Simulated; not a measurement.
# PbS (Galena) (Fm-3m): further runs

One crystal, PbS (Galena), is run at these levels: RPBE; tasks: single point, equation of state.

Everything below comes from runs of the program. Logs are shortened: lines on timing, memory, paths and dates and some standing lists are left out, and cuts for length are marked.

## (1) The structure

The structure is cubic, space group Fm-3m (No. 225). Conventional cell: a = 5.931 Å, b = 5.931 Å, c = 5.931 Å, α = 90.00°, β = 90.00°, γ = 90.00°. Pb (site symmetry m-3m) has 6 S at 2.97 Å as nearest neighbours. S (site symmetry m-3m) has 6 Pb at 2.97 Å as nearest neighbours.

## (2) Single point, RPBE, 24.52 Å³/atom (volume scaled by 0.94)

input.yaml

```yaml
crystal:
  lattice:
    - [0.0, 2.9052075019, 2.9052075019]
    - [2.9052075019, 0.0, 2.9052075019]
    - [2.9052075019, 2.9052075019, 0.0]
  atoms:
    - { symbol: Pb, position: [0.0, 0.0, 0.0] }
    - { symbol: S, position: [0.5, 0.5, 0.5] }
hamiltonian:
  xc: rpbe
  pseudopotentials: { kind: paw }
kpoints:
  mp_grid: { grid: [8, 8, 8] }
scf:
  occupations: { method: fermi_dirac, width: 0.05 }
output:
  forces: true
  stress: true
  eigenvalues: true
```

Potentials or basis: built-in PAW.

Command:

```
dft run input.yaml --threads 2 --pin off --max-ram 5120MiB --backend cpu --events-out ev --progress --plain --runs-dir out
```

Log:

```text
Warning: RAYON_NUM_THREADS=2 ignored (pool sized by the plan → 2); use --threads N
Engine: dft, x86_64-unknown-linux-gnu
Pseudopotentials: kind: paw
Pseudopotential: Pb, paw, valence charge 14, recommended cutoff 420 eV (normal), Pb.paw
Pseudopotential: S, paw, valence charge 6, recommended cutoff 420 eV (normal), S.paw
Functional definition: RPBE
  parameter kappa = 0.804
  parameter beta = 0.06672455060314922
  exchange = rpbe_x(kappa = kappa, mu = beta*pi^2/3)
  correlation = pbe_c(beta = beta)
Crystal: 2 atoms, lattice volume = 49.041 Å³
Basis set: ecut = 420 eV, 941 PW (Γ), exchange–correlation on 60×60×60 points (8 copies of the dense FFT grid, shifted against one another)
Bands: 14, of which v1, the nominal top of the filled ones, is band 10 counted from 1 (9 counted from 0)
Symmetry: 48 space group operations
Space group: Fm-3m (ITA 225), of the structure as read, at distance tolerance 3.7e-5 Å
k-points: 29 of 512
Non-local potential: Pb, projectors of the file, l = 0: 2, l = 1: 2, l = 2: 2, l = 3: 2
Non-local potential: S, projectors of the file, l = 0: 2, l = 1: 2, l = 2: 2
PAW form: soft (Blöchl's): semilocal exchange-correlation on the pseudo side does not see the compensation charge
PAW frozen core: Pb, regenerated for the run's functional, and the local potential with it (the file was generated under x = pbe(κ = 0.804, μ = 0.2195149727645171), c = pbe(β = 0.06672455060314922))
PAW frozen core: S, regenerated for the run's functional, and the local potential with it (the file was generated under x = pbe(κ = 0.804, μ = 0.2195149727645171), c = pbe(β = 0.06672455060314922))
PAW one-centre angular grid: Pb, 590 points (default); XC on 64 Gauss nodes
PAW one-centre angular grid: S, 110 points (default); XC on 64 Gauss nodes
Initial density: superposition of atomic densities (neutral atoms: chi_scale 0, normalization atom), corrected by the library's trained network
Initial wavefunctions: pseudopotential atomic-orbital guess
Functional: x = rpbe, c = pbe(β = 0.06672455060314922)
SCF iter   1: F=—  HF=-12828.140223 eV  |F-HF|=—  |Δ(HF+E_count)|=         —  Δρ=2.97e-3  dr2=4.70e-3  ethr=1.77e-3  ⟨swp⟩=6.4  Hψ=2452  notcnv=0
preconditioner: auto → none  [insulator: Δε(μ)=0.207 eV  Ē_g=15.764 eV  σ=0.050 eV  W_gap=0.78  n_scr=14 (ndim 8)  ℏωp=23.7 eV  f_vac=0.000  D(μ)=0.06/eV (n_scr^D=0)  ε∞_Penn≈3.3]
SCF iter   2: F=—  HF=-12828.138596 eV  |F-HF|=—  |Δ(HF+E_count)|=   1.63e-3  Δρ=1.31e-3  dr2=1.11e-3  ethr=2.35e-5  ⟨swp⟩=2.1  Hψ=897  notcnv=0
SCF iter   3: F=—  HF=-12828.138531 eV  |F-HF|=—  |Δ(HF+E_count)|=   6.49e-5  Δρ=5.13e-4  dr2=1.68e-4  ethr=5.56e-6  ⟨swp⟩=1.8  Hψ=478  notcnv=0
SCF iter   4: F=—  HF=-12828.138527 eV  |F-HF|=—  |Δ(HF+E_count)|=   3.97e-6  Δρ=4.53e-5  dr2=5.58e-7  ethr=8.42e-7  ⟨swp⟩=2.0  Hψ=504  notcnv=0
SCF iter   5: F=—  HF=-12828.138535 eV  |F-HF|=—  |Δ(HF+E_count)|=   8.74e-6  Δρ=7.44e-6  dr2=3.59e-8  ethr=2.79e-9  ⟨swp⟩=2.0  Hψ=698  notcnv=0
SCF iter   6: F=-12828.138535 eV  HF=-12828.138535 eV  |F-HF|=2.68e-9  |Δ(HF+E_count)|=   6.30e-9  Δρ=2.40e-6  dr2=3.75e-9  ethr=1.79e-10  ⟨swp⟩=3.1  Hψ=1735  notcnv=0
SCF 1 converged in 6 iterations: F = -12828.138535 eV  dr2 = 3.75e-9
SCF converged after 6 iterations
Free energy (F): -12828.138535 eV
Harris-Foulkes:  -12828.138535 eV  (|F-HF|=2.68e-9)
Internal energy: -12828.137952 eV  (E = F + TS)
E sigma→0 (E₀):  -12828.138244 eV
Entropy (-TS):   -0.000583 eV (-0.292 meV/atom)
Fermi energy:    9.768538 eV
--- Per-component energies (eV) ---
  E_band       = -37.514801
  E_kinetic    = 395.790972
  E_local      = -1175.494830  (includes V_loc(G=0)·N_el)
  E_nonlocal   = 378.081890
  E_hartree    = 460.313053
  E_xc         = -320.082453
  E_vxc        = -221.460265  (∫ρ·V_xc dr)
  E_paw        = -11021.894445  (= ΣΔE_a)
  E_vpaw       = -335.061238  (= ΣTr[D̂ρ^β])
  E_aug_tail   = 0.000048  (compensation charges beyond the density's cutoff)
  E_ewald      = -1544.893695
  E_core_change = 0.041508  (= ΣΔE_core)
  E_smearing   = -0.000583  (= −TS)
  E_closure    = 0.000000  (closes the sum)
  Σ components = -12828.138535   (vs F -12828.138535, Δ=0.00e0)
--- Forces (eV/Å), atoms counted from 1 ---
  atom   1  Pb    -0.00000000     0.00000000    -0.00000000
  atom   2  S      0.00000000    -0.00000000    -0.00000000
  max |Σ_I F_I| component: 2.76e-30 eV/Å
--- Stress (GPa, compression-positive) ---
        8.703483       0.000000       0.000000
       -0.000000       8.703483       0.000000
       -0.000000       0.000000       8.703483
  P = ⅓ Tr σ = 8.7035 GPa (87.035 kbar)
--- Band table (eV; the first three rows and the last of 29) ---
  k-point 0: bands = ["-7.4302", "-7.4302", "-7.4302", "-7.4121", "-7.4121", "-4.6003", "3.7091", "7.0688", "7.0688", "7.0688", "15.0354", "15.0354", "15.0354", "16.1490"]
  k-point 1: bands = ["-7.4295", "-7.4271", "-7.4271", "-7.4129", "-7.4129", "-4.4546", "3.1302", "7.1165", "7.1165", "7.5237", "13.6720", "14.1179", "14.1179", "16.2288"]
  k-point 2: bands = ["-7.4367", "-7.4367", "-7.4285", "-7.3974", "-7.3974", "-4.0472", "1.9747", "7.2509", "7.2509", "8.3317", "11.9724", "12.7905", "12.7905", "16.4589"]
  k-point 28: bands = ["-7.5642", "-7.4119", "-7.4103", "-7.4103", "-7.3543", "-2.6302", "1.4206", "4.6726", "4.6726", "8.4131", "11.7837", "14.2949", "14.2949", "17.9027"]
```

It took 0.65 s on 2 threads of INTEL XEON PLATINUM 8581C at 2.10GHz (Emerald Rapids), shared host; peak memory 0.38 GiB.

What came out:

```yaml
Free_energy: -12828.1385 eV
Pressure: 8.7 GPa
Band_gap_on_the_k_mesh: 0.20 eV, direct
```

Caveat: spin-orbit coupling is left out, which as a rule narrows the gap of such compounds by several tenths of an eV; the PAW data sets come from PBE, with cores solved anew for the run's functional, which leaves a small shift of forces and pressure.

## (3) Single point, RPBE, 25.04 Å³/atom (volume scaled by 0.96)

Changes to input.yaml since step 2:

```diff
@@ -2,5 +2,5 @@
   lattice:
-    - [0.0, 2.9052075019, 2.9052075019]
-    - [2.9052075019, 0.0, 2.9052075019]
-    - [2.9052075019, 2.9052075019, 0.0]
+    - [0.0, 2.9256673838, 2.9256673838]
+    - [2.9256673838, 0.0, 2.9256673838]
+    - [2.9256673838, 2.9256673838, 0.0]
   atoms:
@@ -19 +19,5 @@
   eigenvalues: true
+  write_density: true
+  write_potential: true
+  elf: true
+  volumetric_format: npy
```

Potentials or basis: built-in PAW.

Command:

```
dft run input.yaml --threads 2 --pin off --max-ram 5120MiB --backend cpu --events-out ev --progress --plain --runs-dir out
```

Wall time 0.88 s (2 threads of INTEL XEON PLATINUM 8581C at 2.10GHz (Emerald Rapids), shared host); peak memory 0.38 GiB.

The run converged. Its results:

```yaml
Free_energy: -12828.1898 eV
Pressure: 7.1 GPa
Band_gap_on_the_k_mesh: 0.29 eV, direct
```

Caveat: spin-orbit coupling is left out, which as a rule narrows the gap of such compounds by several tenths of an eV; the PAW data sets come from PBE, with cores solved anew for the run's functional, which leaves a small shift of forces and pressure.

## (4) Single point, RPBE, 25.56 Å³/atom (volume scaled by 0.98)

input.yaml

```yaml
crystal:
  lattice:
    - [0.0, 2.9458450378, 2.9458450378]
    - [2.9458450378, 0.0, 2.9458450378]
    - [2.9458450378, 2.9458450378, 0.0]
  atoms:
    - { symbol: Pb, position: [0.0, 0.0, 0.0] }
    - { symbol: S, position: [0.5, 0.5, 0.5] }
hamiltonian:
  xc: rpbe
  pseudopotentials: { kind: paw }
kpoints:
  mp_grid: { grid: [8, 8, 8] }
scf:
  occupations: { method: fermi_dirac, width: 0.05 }
output:
  forces: true
  stress: true
  eigenvalues: true
```

Command:

```
dft run input.yaml --threads 2 --pin off --max-ram 5120MiB --backend cpu --events-out ev --progress --plain --runs-dir out
```

Wall time 0.68 s (2 threads of INTEL XEON PLATINUM 8581C at 2.10GHz (Emerald Rapids), shared host); peak memory 0.38 GiB.

The run converged. Its results:

```
Free energy            : -12828.2308 eV
Pressure               : 5.6 GPa
Band gap on the k mesh : 0.37 eV, direct
```

Caveat: spin-orbit coupling is left out, which as a rule narrows the gap of such compounds by several tenths of an eV; the PAW data sets come from PBE, with cores solved anew for the run's functional, which leaves a small shift of forces and pressure.

## (5) Single point, RPBE, 26.09 Å³/atom

Changes to input.yaml since step 4:

```diff
@@ -2,5 +2,5 @@
   lattice:
-    - [0.0, 2.9458450378, 2.9458450378]
-    - [2.9458450378, 0.0, 2.9458450378]
-    - [2.9458450378, 2.9458450378, 0.0]
+    - [0.0, 2.96575, 2.96575]
+    - [2.96575, 0.0, 2.96575]
+    - [2.96575, 2.96575, 0.0]
   atoms:
```

Command:

```
dft run input.yaml --threads 2 --pin off --max-ram 5120MiB --backend cpu --events-out ev --progress --plain --runs-dir out
```

Run time: 0.68 s. Hardware: 2 threads of INTEL XEON PLATINUM 8581C at 2.10GHz (Emerald Rapids), shared host; peak memory 0.38 GiB.

The run converged. Its results:

* Free energy: -12828.2624 eV
* Pressure: 4.2 GPa
* Band gap on the k mesh: 0.45 eV, direct

Caveat: spin-orbit coupling is left out, which as a rule narrows the gap of such compounds by several tenths of an eV; the PAW data sets come from PBE, with cores solved anew for the run's functional, which leaves a small shift of forces and pressure.

## (6) Single point, RPBE, 26.61 Å³/atom (volume scaled by 1.02)

Changes to input.yaml since step 5:

```diff
@@ -2,5 +2,5 @@
   lattice:
-    - [0.0, 2.96575, 2.96575]
-    - [2.96575, 0.0, 2.96575]
-    - [2.96575, 2.96575, 0.0]
+    - [0.0, 2.9853913009, 2.9853913009]
+    - [2.9853913009, 0.0, 2.9853913009]
+    - [2.9853913009, 2.9853913009, 0.0]
   atoms:
```

Potentials or basis: built-in PAW.

Command:

```
dft run input.yaml --threads 2 --pin off --max-ram 5120MiB --backend cpu --events-out ev --progress --plain --runs-dir out
```

Wall time 0.65 s (2 threads of INTEL XEON PLATINUM 8581C at 2.10GHz (Emerald Rapids), shared host); peak memory 0.38 GiB.

The run converged. Its results:

| Property | Result |
| --- | --- |
| Free energy | -12828.2857 eV |
| Pressure | 3.0 GPa |
| Band gap on the k mesh | 0.53 eV, direct |

Caveat: spin-orbit coupling is left out, which as a rule narrows the gap of such compounds by several tenths of an eV; the PAW data sets come from PBE, with cores solved anew for the run's functional, which leaves a small shift of forces and pressure.

## (7) Single point, RPBE, 27.13 Å³/atom (volume scaled by 1.04)

Changes to input.yaml since step 6:

```diff
@@ -2,5 +2,5 @@
   lattice:
-    - [0.0, 2.9853913009, 2.9853913009]
-    - [2.9853913009, 0.0, 2.9853913009]
-    - [2.9853913009, 2.9853913009, 0.0]
+    - [0.0, 3.0047775019, 3.0047775019]
+    - [3.0047775019, 0.0, 3.0047775019]
+    - [3.0047775019, 3.0047775019, 0.0]
   atoms:
```

Command:

```
dft run input.yaml --threads 2 --pin off --max-ram 5120MiB --backend cpu --events-out ev --progress --plain --runs-dir out
```

It took 0.68 s on 2 threads of INTEL XEON PLATINUM 8581C at 2.10GHz (Emerald Rapids), shared host; peak memory 0.38 GiB.

Results (log left out):

* Free energy: -12828.3013 eV
* Pressure: 1.9 GPa
* Band gap on the k mesh: 0.59 eV, direct

Caveat: spin-orbit coupling is left out, which as a rule narrows the gap of such compounds by several tenths of an eV; the PAW data sets come from PBE, with cores solved anew for the run's functional, which leaves a small shift of forces and pressure.

## (8) Single point, RPBE, 27.65 Å³/atom (volume scaled by 1.06)

Changes to input.yaml since step 7:

```diff
@@ -2,5 +2,5 @@
   lattice:
-    - [0.0, 3.0047775019, 3.0047775019]
-    - [3.0047775019, 0.0, 3.0047775019]
-    - [3.0047775019, 3.0047775019, 0.0]
+    - [0.0, 3.0239167281, 3.0239167281]
+    - [3.0239167281, 0.0, 3.0239167281]
+    - [3.0239167281, 3.0239167281, 0.0]
   atoms:
```

Command:

```
dft run input.yaml --threads 2 --pin off --max-ram 5120MiB --backend cpu --events-out ev --progress --plain --runs-dir out
```

Run time: 0.65 s. Hardware: 2 threads of INTEL XEON PLATINUM 8581C at 2.10GHz (Emerald Rapids), shared host; peak memory 0.38 GiB.

Results (log left out):

| Item | Value |
| --- | --- |
| Free energy | -12828.3100 eV |
| Pressure | 0.8 GPa |
| Band gap on the k mesh | 0.66 eV, direct |

Caveat: spin-orbit coupling is left out, which as a rule narrows the gap of such compounds by several tenths of an eV; the PAW data sets come from PBE, with cores solved anew for the run's functional, which leaves a small shift of forces and pressure.

## (9) Equation of state, RPBE

Potentials or basis: built-in PAW.

This step only gathers the single runs of the series.

Results:

| Quantity | Value |
| --- | --- |
| Equilibrium volume | 28.13 Å³/atom (rough: see the caveat) |
| Bulk modulus | 48 GPa (rough) |

Energy against volume, from the lowest point:
```
volume (Å³/atom)  energy (meV/atom)
          24.521              85.74
          25.042              60.13
          25.564              39.63
          26.086              23.80
          26.607              12.17
          27.129               4.36
          27.651               0.00
```

Caveat: the potentials were made for another functional, which shifts forces and pressure; the minimum lies near or beyond the end of the volumes run. Spin-orbit coupling is left out, which matters for the levels of Pb.
